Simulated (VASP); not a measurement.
MoPt under changes of volume

One of the cells (14.958 Å³/atom); the others are scaled copies at fixed shape and fractional positions:

```
Pt Mo
1.0
     2.77036    0.00000    0.00000
    -1.38518    2.39920    0.00000
     0.00000    0.00000    4.50098
Pt Mo
1 1
Cartesian
  0.0000 1.5995 2.2505
  1.3852 0.7997 0.0000
```

The cell comes from a database or a generator and needn't be the stable form of this composition.

* Program: VASP 6.6.1
* Functional: PBEsol
* Potentials or basis: VASP PAW PBE potentials, release 64 (Pt, Mo_sv)
* Cutoff: 520 eV
* k mesh: 10 × 10 × 6
* Occupations: fermi-dirac, width 0.05 eV
* Spin: no spin polarisation

```csv
volume (Å³/atom),energy over the lowest point (meV/atom),pressure (GPa)
14.360,?,?
14.659,6.26,6.5
14.958,0.00,0.2
15.257,4.89,-5.5
15.557,19.72,-10.5
```

Task: What does the run at 14.360 Å³/atom give?

Result: Energy over the lowest point 25.06 meV/atom; pressure 13.6 GPa.

Worked out: A Birch-Murnaghan fit of order 2 (a polynomial in V^(-2/3)) to the other rows has its minimum at 14.97 Å³/atom with B0 = V·E''(V) = 294 GPa at fixed shape and positions, which overstates the stiffness. It gives 24.66 meV/atom at 14.360 Å³/atom, against the run's 25.06, and -dE/dV = 13.4 GPa, against 13.6.

Energies are extrapolated to zero smearing.

Caveats: the PAW data sets were made with another functional, which shifts forces and pressure a little.

Run times: 5 timed runs behind this (PBEsol equation of state; inputs of 2 atoms) took 16 to 23 s of wall time each (median 20 s), on one MPI rank of Intel Xeon Platinum 8488C (Sapphire Rapids). Launch command: `mpirun -np 1 vasp_std > vasp.out`. The hosts were shared, so the times are rough.
